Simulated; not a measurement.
**WN2: field gradients as cell or settings change**

Aim: follow the field gradients at the nuclei of WN2 through further changes. The cell is a COD entry. Planned: z stretched by -3 %, ions relaxed; z stretched by -2 %, ions relaxed; z stretched by -1 %, ions relaxed; z stretched by +1 %, ions relaxed.

Computed with an electronic-structure code (DFT, PBE, plane-wave PAW, default files, scalar-relativistic, unless a step's input says otherwise).

1 further run of the same task is left out (it didn't finish).

### 1 The system as given

It takes space group R-3m (No. 166, trigonal). The conventional cell has a = 2.890 Å, b = 2.890 Å, c = 16.400 Å, α = 90.00°, β = 90.00°, γ = 120.00°. Around W (site symmetry -3m) lie 6 W at 2.89 Å and 8 N at 2.90 to 3.06 Å. N (site symmetry 3m) is surrounded by 3 N at 1.70 Å.

As a file:

```xyz
3
Lattice="1.4450 0.8343 5.4667 -1.4450 0.8343 5.4667 0.0000 -1.6685 5.4667" Properties=species:S:1:pos:R:3 pbc="T T T"
W     0.0000    0.0000    0.0000
N     0.0000    0.0000    2.9028
N     0.0000    0.0000   13.4972
```

The earlier run gave: no gap over 0.1 eV on the mesh, largest force 0.494 eV/Å, pressure -19.3 GPa.

Site by site (atoms counted from 1):

```tsv
site	atoms	first shell	V_zz (10²¹ V/m²)	η	C_Q (MHz)
W	1	6 W at 2.89 Å, 8 N at 2.90–3.06 Å	59.2	0.00	–
N	2, 3	3 N at 1.70 Å; also 4 W at 2.90–3.06 Å	-7.46	0.00	-3.69 (¹⁴N)
```

V_zz is the principal component of the electric field gradient with the largest magnitude, η = (V_xx − V_yy)/V_zz and C_Q = eQV_zz/h. Nuclear quadrupole moments: year-2017 set (Pyykkö). A dash under C_Q marks elements without a common quadrupolar isotope.

### 2 Z stretched by -3 %, ions relaxed

Input file input.yaml:

```yaml
crystal:
  lattice:
    - [1.4449992602, 0.8342707119, 5.3026699]
    - [-1.4449992602, 0.8342707119, 5.3026699]
    - [0.0, -1.6685414237, 5.3026699]
  atoms:
    - { symbol: W, position: [0.0, 0.0, 0.0] }
    - { symbol: "N", position: [0.1898521999, 0.1898521999, 0.1898521999] }
    - { symbol: "N", position: [0.8101478001, 0.8101478001, 0.8101478001] }
kpoints:
  mp_grid: { grid: [19, 19, 19] }
scf:
  occupations: { method: fermi_dirac, width: 0.05 }
hamiltonian:
  xc: pbe
  pseudopotentials: { kind: paw }
output:
  forces: true
  stress: true
  populations: true
  efg:
    quadrupole_moments_barn: { "N": 0.02044 }
    contact_densities: true
relax:
  f_tol: 0.02
  max_steps: 60
```

Run with:

```
$ dft run input.yaml --threads 1 --pin off --max-ram 3072MiB --backend cpu --events-out ev --progress --plain --runs-dir out
```

Output:

```text
Warning: output.stress: scf.convergence.dr2_threshold = 1e-7 eV (the SCF's general default) is looser than the 3e-10 eV advised for a printed stress (1e-10 eV for each atom of the cell: 3). What an SCF threshold leaves in a stress goes as its square root, and in the free energy as the threshold itself, and one threshold admits the most on a small cell: of the crystals measured, under no hybrid functional and no lock of the moments, on runs that ended without the residual-converged pass, on stresses that held no estimate of that error, the worst erred by over 100 MPa in a component at 1e-7 eV an atom and by under 5 at 1e-10. Every solve of this run answers to scf.convergence.dr2_threshold, and the tensor of one is reported: a single SCF on the reported geometry and on this run's grids (its basis.xc_grid and basis.ecutrho_ratio typed), with scf.convergence.dr2_threshold at 3e-10 eV or tighter, prints it and tightens no other solve. Else set scf.convergence.dr2_threshold to 3e-10 eV or tighter. The threshold is an SCF's pass mark: one that does not reach it within its budget of iterations ends unconverged, or closes short of it on a stop that the run arms, and scf.convergence.dr2_threshold's page says what that costs each kind of run
Warning: RAYON_NUM_THREADS=1 ignored (pool sized by the plan → 1); use --threads N
basis.fft_grid_basis auto: the FFT boxes are laid along the combinations [[1, 0, -1], [0, 1, -1], [0, 0, 1]] of the cell's own vectors, 2.890, 2.890 and 5.559 Å long. The dense box has 20×20×40 points. Along the cell's own vectors, as sized, it would have 40×40×40, 4.00 times as many. Of the 12 symmetry operations that the crystal satisfies within crystal.symmetry.tolerance (time reversal apart; of a slab, those that keep its plane) the dense box along the cell's own vectors carries 12, and the one as laid loses 8 of those. basis.fft_grid_basis: typed keeps the cell's own vectors: state it where this run's energies or levels are differenced outside the engine with another run's, or held beside a run that keeps those vectors.
W: output.efg is read without spin–orbit coupling, which moves field gradients at and beside such atoms by some per cent and up to a factor of two; PAW files take it under magnetization.noncollinear and magnetization.spin_orbit
Engine: dft, aarch64-unknown-linux-gnu
Pseudopotentials: kind: paw
Pseudopotential: W, paw, valence charge 14, recommended cutoff 420 eV (normal), W.paw
Pseudopotential: N, paw, valence charge 5, recommended cutoff 420 eV (normal), N.paw
Functional definition: PBE
  parameter kappa = 0.804
  parameter beta = 0.06672455060314922
  exchange = pbe_x(kappa = kappa, mu = beta*pi^2/3)
  correlation = pbe_c(beta = beta)
Crystal: 3 atoms, lattice volume = 38.355 Å³
Basis set: ecut = 420 eV, 755 PW (Γ), FFT grids on a1−a3, a2−a3, a3, exchange–correlation on 40×40×80 points (8 copies of the dense FFT grid, shifted against one another)
Bands: 16, of which v1, the nominal top of the filled ones, is band 12 counted from 1 (11 counted from 0)
Symmetry: 12 space group operations
Space group: R-3m (ITA 166), of the structure as read, at distance tolerance 3.4e-5 Å
k-points: 670 of 6859
Non-local potential: W, projectors of the file, l = 0: 3, l = 1: 2, l = 2: 2, l = 3: 1
Non-local potential: N, projectors of the file, l = 0: 2, l = 1: 2, l = 2: 1
PAW form: soft (Blöchl's): semilocal exchange-correlation on the pseudo side does not see the compensation charge
PAW one-centre angular grid: W, 590 points (default); XC on 64 Gauss nodes
PAW one-centre angular grid: N, 110 points (default); XC on 64 Gauss nodes
Initial density: superposition of atomic densities (neutral atoms: chi_scale 0, normalization atom), corrected by the library's trained network
Initial wavefunctions: pseudopotential atomic-orbital guess
Functional: x = pbe(κ = 0.804, μ = 0.2195149727645171), c = pbe(β = 0.06672455060314922)
SCF iter   1: F=—  HF=-11144.804050 eV  |F-HF|=—  |Δ(HF+E_count)|=         —  Δρ=1.16e-2  dr2=7.70e-2  ethr=1.77e-3  ⟨swp⟩=5.4  Hψ=46811  notcnv=0
preconditioner: auto → none  [metal: Δε(μ)=0.003 eV  Ē_g=7.932 eV  σ=0.050 eV  W_gap=0.01  n_scr=4 (ndim 8)  ℏωp=24.0 eV  f_vac=0.000  D(μ)=2.27/eV (n_scr^D=28)  sad-step TF]
SCF iter   2: F=—  HF=-11144.801381 eV  |F-HF|=—  |Δ(HF+E_count)|=   2.67e-3  Δρ=7.15e-3  dr2=4.72e-2  ethr=3.21e-4  ⟨swp⟩=1.0  Hψ=16080  notcnv=0
SCF iter   3: F=—  HF=-11144.797145 eV  |F-HF|=—  |Δ(HF+E_count)|=   4.24e-3  Δρ=1.12e-3  dr2=2.36e-4  ethr=1.97e-4  ⟨swp⟩=2.0  Hψ=13263  notcnv=0
SCF iter   4: F=—  HF=-11144.797177 eV  |F-HF|=—  |Δ(HF+E_count)|=   3.24e-5  Δρ=2.43e-4  dr2=1.45e-5  ethr=9.84e-7  ⟨swp⟩=2.0  Hψ=15135  notcnv=0
iter 5 did not close the SCF: its close was put off for the readings that it lacked (scf_convergence_deferred on its scf_iter line)
SCF iter   5: F=-11144.797179 eV  HF=-11144.797180 eV  |F-HF|=3.83e-7  |Δ(HF+E_count)|=   2.65e-6  Δρ=6.05e-5  dr2=1.06e-6  ethr=6.06e-8  ⟨swp⟩=2.9  Hψ=19291  notcnv=0
SCF iter   6: F=-11144.797180 eV  HF=-11144.797180 eV  |F-HF|=1.61e-8  |Δ(HF+E_count)|=   2.40e-8  Δρ=9.33e-6  dr2=3.79e-8  ethr=4.41e-9  ⟨swp⟩=1.9  Hψ=33765  notcnv=0
SCF 1 converged in 6 iterations: F = -11144.797180 eV  dr2 = 3.79e-8
relax step   1: F+E_penalty+E_count = -11144.79717984 eV  Δ(F+E_penalty+E_count) = +0.000e0 eV  max|allowed force component| = 3.746e-1 eV/Å  Δτ_max = 0.0000 Å  (6 SCF iters, dr2 threshold 1.00e-5 eV, accepted)
Initial density: handed on by an earlier stage of this run
Initial wavefunctions: those handed on with the density
iter 1 solved again at ethr=2.77e-5 eV; its pass at ethr=3.10e-3 eV (dr2=6.66e-3 eV) is discarded
SCF iter   1: F=—  HF=-11144.808541 eV  |F-HF|=—  |Δ(HF+E_count)|=         —  Δρ=3.88e-3  dr2=6.67e-3  ethr=2.77e-5  ⟨swp⟩=1.0  Hψ=37945  notcnv=0
preconditioner: auto → none  [metal: Δε(μ)=0.001 eV  Ē_g=7.867 eV  σ=0.050 eV  W_gap=0.01  n_scr=4 (ndim 8)  ℏωp=24.0 eV  f_vac=0.000  D(μ)=2.34/eV (n_scr^D=28)]
SCF iter   2: F=—  HF=-11144.807287 eV  |F-HF|=—  |Δ(HF+E_count)|=   1.25e-3  Δρ=1.02e-3  dr2=1.41e-4  ethr=2.77e-5  ⟨swp⟩=1.9  Hψ=14287  notcnv=0
SCF iter   3: F=—  HF=-11144.807270 eV  |F-HF|=—  |Δ(HF+E_count)|=   1.65e-5  Δρ=3.66e-4  dr2=1.51e-5  ethr=5.87e-7  ⟨swp⟩=2.3  Hψ=15864  notcnv=0
iter 4 did not close the SCF: its close was put off for the readings that it lacked (scf_convergence_deferred on its scf_iter line)
SCF iter   4: F=-11144.807273 eV  HF=-11144.807273 eV  |F-HF|=1.45e-7  |Δ(HF+E_count)|=   2.13e-6  Δρ=6.15e-5  dr2=3.74e-7  ethr=6.28e-8  ⟨swp⟩=1.1  Hψ=10817  notcnv=0
iter 5 did not close the SCF: its close was put off for the readings that it lacked (scf_convergence_deferred on its scf_iter line)
SCF iter   5: F=-11144.807273 eV  HF=-11144.807273 eV  |F-HF|=2.97e-9  |Δ(HF+E_count)|=   2.04e-7  Δρ=6.17e-6  dr2=4.79e-9  ethr=1.56e-9  ⟨swp⟩=2.2  Hψ=16196  notcnv=0
SCF iter   6: F=-11144.807273 eV  HF=-11144.807273 eV  |F-HF|=4.55e-11  |Δ(HF+E_count)|=   3.80e-9  Δρ=9.77e-7  dr2=1.53e-10  ethr=2.00e-11  ⟨swp⟩=1.0  Hψ=32271  notcnv=0
SCF 2 converged in 6 iterations: F = -11144.807273 eV  dr2 = 1.53e-10
relax step   2: F+E_penalty+E_count = -11144.80727271 eV  Δ(F+E_penalty+E_count) = -1.009e-2 eV  max|allowed force component| = 2.671e-1 eV/Å  Δτ_max = 0.0158 Å  (6 SCF iters, dr2 threshold 8.77e-6 eV, accepted)
SCF iter   1: F=—  HF=-11144.830307 eV  |F-HF|=—  |Δ(HF+E_count)|=         —  Δρ=1.03e-2  dr2=6.61e-2  ethr=1.78e-3  ⟨swp⟩=3.1  Hψ=29599  notcnv=0
preconditioner: auto → none  [metal: Δε(μ)=0.002 eV  Ē_g=7.751 eV  σ=0.050 eV  W_gap=0.01  n_scr=4 (ndim 8)  ℏωp=24.0 eV  f_vac=0.000  D(μ)=2.48/eV (n_scr^D=28)]
SCF iter   2: F=—  HF=-11144.819868 eV  |F-HF|=—  |Δ(HF+E_count)|=   1.04e-2  Δρ=2.54e-3  dr2=1.13e-3  ethr=2.76e-4  ⟨swp⟩=2.0  Hψ=18030  notcnv=0
SCF iter   3: F=—  HF=-11144.819752 eV  |F-HF|=—  |Δ(HF+E_count)|=   1.16e-4  Δρ=9.30e-4  dr2=1.21e-4  ethr=4.70e-6  ⟨swp⟩=2.7  Hψ=17488  notcnv=0
SCF iter   4: F=—  HF=-11144.819766 eV  |F-HF|=—  |Δ(HF+E_count)|=   1.39e-5  Δρ=1.66e-4  dr2=3.02e-6  ethr=5.04e-7  ⟨swp⟩=1.1  Hψ=10805  notcnv=0
iter 5 did not close the SCF: its close was put off for the readings that it lacked (scf_convergence_deferred on its scf_iter line)
SCF iter   5: F=-11144.819767 eV  HF=-11144.819767 eV  |F-HF|=2.60e-8  |Δ(HF+E_count)|=   1.62e-6  Δρ=1.60e-5  dr2=3.32e-8  ethr=1.26e-8  ⟨swp⟩=2.1  Hψ=15551  notcnv=0
SCF iter   6: F=-11144.819767 eV  HF=-11144.819767 eV  |F-HF|=1.80e-10  |Δ(HF+E_count)|=   3.27e-8  Δρ=3.53e-6  dr2=2.85e-9  ethr=1.38e-10  ⟨swp⟩=1.6  Hψ=30346  notcnv=0
SCF 3 converged in 6 iterations: F = -11144.819767 eV  dr2 = 2.85e-9
relax step   3: F+E_penalty+E_count = -11144.81976744 eV  Δ(F+E_penalty+E_count) = -1.249e-2 eV  max|allowed force component| = 6.775e-2 eV/Å  Δτ_max = 0.0399 Å  (6 SCF iters, dr2 threshold 4.46e-6 eV, accepted)
[... from here on, the SCF cycles and remarks between the steps are left out ...]
relax step   4: F+E_penalty+E_count = -11144.82126033 eV  Δ(F+E_penalty+E_count) = -1.493e-3 eV  max|allowed force component| = 4.138e-2 eV/Å  Δτ_max = 0.0144 Å  (6 SCF iters, accepted)
relax step   5: F+E_penalty+E_count = -11144.82315397 eV  Δ(F+E_penalty+E_count) = -1.894e-3 eV  max|allowed force component| = 4.604e-2 eV/Å  Δτ_max = 0.0236 Å  (6 SCF iters, accepted)
relax step   6: F+E_penalty+E_count = -11145.10497826 eV  Δ(F+E_penalty+E_count) = -2.818e-1 eV  max|allowed force component| = 1.778e0 eV/Å  Δτ_max = 0.1950 Å  (6 SCF iters, dr2 threshold 7.91e-7 eV, accepted)
relax step   7: F+E_penalty+E_count = -11146.37634034 eV  Δ(F+E_penalty+E_count) = -1.271e0 eV  max|allowed force component| = 4.680e0 eV/Å  Δτ_max = 0.1950 Å  (6 SCF iters, dr2 threshold 1.00e-4 eV, accepted)
relax step   8: F+E_penalty+E_count = -11148.42416318 eV  Δ(F+E_penalty+E_count) = -2.048e0 eV  max|allowed force component| = 5.452e0 eV/Å  Δτ_max = 0.1950 Å  (6 SCF iters, dr2 threshold 1.00e-4 eV, accepted)
relax step   9: F+E_penalty+E_count = -11150.45406976 eV  Δ(F+E_penalty+E_count) = -2.030e0 eV  max|allowed force component| = 4.709e0 eV/Å  Δτ_max = 0.1950 Å  (7 SCF iters, dr2 threshold 1.00e-4 eV, accepted)
relax step  10: F+E_penalty+E_count = -11151.89788679 eV  Δ(F+E_penalty+E_count) = -1.444e0 eV  max|allowed force component| = 2.373e0 eV/Å  Δτ_max = 0.1950 Å  (6 SCF iters, dr2 threshold 1.00e-4 eV, accepted)
relax step  11: F+E_penalty+E_count = -11152.07282694 eV  Δ(F+E_penalty+E_count) = -1.749e-1 eV  max|allowed force component| = 1.654e0 eV/Å  Δτ_max = 0.1730 Å  (7 SCF iters, dr2 threshold 1.00e-4 eV, accepted)
relax step  12: F+E_penalty+E_count = -11152.17429010 eV  Δ(F+E_penalty+E_count) = -1.015e-1 eV  max|allowed force component| = 2.402e-2 eV/Å  Δτ_max = 0.0636 Å  (6 SCF iters, dr2 threshold 1.00e-4 eV, accepted)
relax step  13: F+E_penalty+E_count = -11152.17429076 eV  Δ(F+E_penalty+E_count) = -6.571e-7 eV  max|allowed force component| = 2.422e-2 eV/Å  Δτ_max = 0.0000 Å  (3 SCF iters, accepted)
SCF iter   1: F=—  HF=-11152.174319 eV  |F-HF|=—  |Δ(HF+E_count)|=         —  Δρ=1.85e-4  dr2=1.10e-5  ethr=4.54e-7  ⟨swp⟩=2.0  Hψ=25719  notcnv=0
preconditioner: auto → none  [insulator: Δε(μ)=0.492 eV  Ē_g=10.181 eV  σ=0.050 eV  W_gap=0.98  n_scr=4 (ndim 8)  ℏωp=24.0 eV  f_vac=0.163  D(μ)=0.01/eV (n_scr^D=0)  ε∞_Penn≈6.5]
SCF iter   2: F=—  HF=-11152.174315 eV  |F-HF|=—  |Δ(HF+E_count)|=   3.37e-6  Δρ=9.60e-5  dr2=4.57e-6  ethr=4.59e-8  ⟨swp⟩=2.0  Hψ=20767  notcnv=0
SCF iter   3: F=—  HF=-11152.174315 eV  |F-HF|=—  |Δ(HF+E_count)|=   4.45e-7  Δρ=5.91e-5  dr2=2.03e-6  ethr=1.90e-8  ⟨swp⟩=2.0  Hψ=15818  notcnv=0
SCF iter   4: F=—  HF=-11152.174315 eV  |F-HF|=—  |Δ(HF+E_count)|=   3.08e-7  Δρ=2.42e-5  dr2=3.01e-7  ethr=8.46e-9  ⟨swp⟩=1.3  Hψ=10942  notcnv=0
SCF iter   5: F=-11152.174315 eV  HF=-11152.174315 eV  |F-HF|=6.00e-9  |Δ(HF+E_count)|=   4.70e-8  Δρ=4.24e-6  dr2=7.96e-9  ethr=4.17e-10  ⟨swp⟩=5.5  Hψ=40479  notcnv=0
SCF 14 converged in 5 iterations: F = -11152.174315 eV  dr2 = 7.96e-9
relax step  14: F+E_penalty+E_count = -11152.17431451 eV  Δ(F+E_penalty+E_count) = -2.375e-5 eV  max|allowed force component| = 6.890e-4 eV/Å  Δτ_max = 0.0010 Å  (5 SCF iters, accepted)
NSCF: frozen V_eff on 670 k-points
the band table was solved once a step of the walk had ended and its energy, with any forces and stress, was formed, with the checks that follow a solve (64993 applications of the Hamiltonian). They found nothing against the state; the energy, forces and stress were not computed again (output.eigenvalues in the input reference)
SCF converged after 5 iterations
Free energy (F): -11152.174315 eV
Harris-Foulkes:  -11152.174315 eV  (|F-HF|=6.00e-9)
Internal energy: -11152.174228 eV  (E = F + TS)
E sigma→0 (E₀):  -11152.174271 eV
Entropy (-TS):   -0.000086 eV (-0.029 meV/atom)
Fermi energy:    10.692530 eV
--- Per-component energies (eV) ---
  E_band       = -234.275774
  E_kinetic    = 712.616446
  E_local      = -2121.873363  (includes V_loc(G=0)·N_el)
  E_nonlocal   = 90.344837
  E_hartree    = 818.933625
  E_xc         = -387.253868
  E_vxc        = -391.489805  (∫ρ·V_xc dr)
  E_paw        = -8815.858190  (= ΣΔE_a)
  E_vpaw       = -161.743628  (= ΣTr[D̂ρ^β])
  E_aug_tail   = 0.000108  (compensation charges beyond the density's cutoff)
  E_ewald      = -1449.083824
  E_smearing   = -0.000086  (= −TS)
  E_closure    = 0.000000  (closes the sum)
  Σ components = -11152.174315   (vs F -11152.174315, Δ=0.00e0)
--- Forces (eV/Å), atoms counted from 1 ---
  atom   1  W      0.00000000     0.00000000     0.00000000
  atom   2  N      0.00000000     0.00000000     0.00068898
  atom   3  N      0.00000000    -0.00000000    -0.00068898
  max |Σ_I F_I| component: 1.08e-19 eV/Å
--- Stress (GPa, compression-positive) ---
       25.800204       0.000000       0.000000
       -0.000000      25.800204      -0.000000
        0.000000      -0.000000       0.911292
  P = ⅓ Tr σ = 17.5039 GPa (175.039 kbar)
--- PAW observables at the nuclei: V_zz in 10²¹ V/m², potentials from the cell's mean, atoms counted from 1 ---
  atom   1  W  V_zz =   -12.380751   η = 0.0000   by run symmetry: allowed
            electrostatic potential = -14805.077943 V   contact ρ = 8822092.924142 e/Å³
  atom   2  N  V_zz =    +1.083443   η = 0.0000   by run symmetry: allowed   C_q = +0.5355 MHz
            electrostatic potential = -519.595110 V   contact ρ = 1417.485255 e/Å³
  atom   3  N  V_zz =    +1.083443   η = 0.0000   by run symmetry: allowed   C_q = +0.5355 MHz
            electrostatic potential = -519.595110 V   contact ρ = 1417.485255 e/Å³
--- Band table (eV; the first three rows and the last of 670) ---
  k-point 0: bands = ["-64.4176", "-28.6882", "-28.3642", "-28.3642", "-6.1052", "-2.5233", "3.9524", "4.8024", "4.8024", "9.6602", "10.4199", "10.4199", "10.9107", "10.9107", "13.5505", "18.2684"]
  k-point 1: bands = ["-64.4157", "-28.6833", "-28.3917", "-28.3701", "-6.0290", "-2.5795", "4.0204", "4.7849", "4.8592", "9.7060", "9.9171", "10.0020", "11.2591", "11.3506", "13.5719", "18.2408"]
  k-point 2: bands = ["-64.4105", "-28.6693", "-28.4707", "-28.3870", "-5.8083", "-2.7366", "4.2063", "4.7647", "5.0204", "8.9925", "9.4663", "9.9950", "11.5657", "11.9514", "13.6452", "17.8729"]
  k-point 669: bands = ["-64.4157", "-28.6835", "-28.3917", "-28.3701", "-5.9658", "-2.7414", "4.5708", "4.7581", "4.8652", "8.6791", "9.8590", "9.9876", "11.2383", "11.3457", "14.1770", "18.2380"]
--- Relaxed structure (14 steps of the walk, 14 accepted, 0 SCFs on fresh bases) ---
  F+E_penalty+E_count = -11152.17431451 eV   max|allowed force component| = 6.890e-4 eV/Å
  atoms:
    - { symbol: W, position: [-7.996792640901679e-19, -7.996792640901678e-19, -7.996792641771692e-19] }
    - { symbol: N, position: [0.26396757463299464, 0.26396757463299464, 0.2639675746329946] }
    - { symbol: N, position: [0.7360324253670049, 0.7360324253670049, 0.7360324253670051] }
--- Löwdin populations: 3 sites ---
  site symbol       q [e]
     0      W     12.6513
     1      N      5.6038
     2      N      5.6038
  spilling = 0.005881 (of n_electrons = 24.000000)
```

Run time: 4 min. Hardware: 1 thread of Arm Neoverse V1, shared host; peak memory 0.7 GiB.

The steps of the relaxation:

```csv
step,energy change (eV),largest force component (eV/Å)
1,0.0000,0.375
2,-0.0101,0.267
3,-0.0226,0.068
4,-0.0241,0.041
5,-0.0260,0.046
6,-0.3078,1.778
7,-1.5792,4.680
8,-3.6270,5.452
9,-5.6569,4.709
10,-7.1007,2.373
11,-7.2756,1.654
12,-7.3771,0.024
13,-7.3771,0.024
14,-7.3771,0.001
```

Largest displacement: 1.179 Å (atom 3 and its like, N); mean 0.786 Å.

State: gap on the mesh 0.49 eV, largest force 0.001 eV/Å, pressure 17.5 GPa.

The printed gradients, by site:

| site | atoms | first shell | V_zz (10²¹ V/m²) | η | C_Q (MHz) |
| --- | --- | --- | --- | --- | --- |
| W | 1 | 6 N at 2.00 Å | -12.38 | 0.00 | – |
| N | 2, 3 | 3 W at 2.00 Å | 1.08 | 0.00 | 0.535 (¹⁴N) |

Direction of the V_zz axis (Cartesian unit vector):

```csv
site,atom,x,y,z
W,1,0.00,0.00,1.00
N,2,0.00,0.00,1.00
```

[end of part 1 of 4]
